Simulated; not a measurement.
# CaClF: reading a single point

```xyz
6
Lattice="3.9263 0.0000 0.0000 0.0000 3.9263 0.0000 0.0000 0.0000 6.8745" Properties=species:S:1:pos:R:3 pbc="T T T"
Ca    0.9816    0.9816    1.3488
Ca    2.9447    2.9447    5.5257
Cl    0.9816    0.9816    4.4217
Cl    2.9447    2.9447    2.4528
F     2.9447    0.9816    0.0000
F     0.9816    2.9447    0.0000
```

Level: r2SCAN, no spin polarisation; 500 eV; 7×7×4 Γ-centred mesh; fermi-dirac occupations (width 0.1 eV); the program, fixed geometry.

Q: Is there a gap, and of what kind?

A: The gap is 6.26 eV, direct at the points sampled. A semilocal functional usually gives too small a gap.

Q: Which atom feels the largest force, and which way?

A: The largest is on Ca2 (and as large on other atoms): 0.23 eV/Å, components (0.00, 0.00, 0.23). It makes 56° with the line to a nearest neighbour, F5 at 2.38 Å.

Q: Describe some of the short contacts.

A: Ca–F at 2.38 Å: least valence density 0.21 e/Å³ and ELF 0.05 there, a closed-shell (ionic or weak) contact. F–F at 2.78 Å: least valence density 0.08 e/Å³ and ELF 0.02 there, a closed-shell (ionic or weak) contact. Cl–Ca at 2.99 Å: least valence density 0.11 e/Å³ and ELF 0.04 there, a closed-shell (ionic or weak) contact. These are pseudo-fields; inside the PAW spheres they differ from the all-electron ones.

Q: Is it stable against the elements?

A: -3.52 eV an atom against the elements' usual phases (free molecules for gases, crystals otherwise, with no correction for O₂ or N₂), so it is bound against them; other compounds may still compete. Relaxing would lower it.

Q: Is the cell too large or too small?

A: The pressure is -2.3 GPa (compression positive), so with the atoms held at these fractions the cell would first shrink.

Origin: a database entry at a rescaled volume.

The run behind this (6 atoms in its input) took 32 s (wall time) on one thread (processor not recorded). The program was a development build.
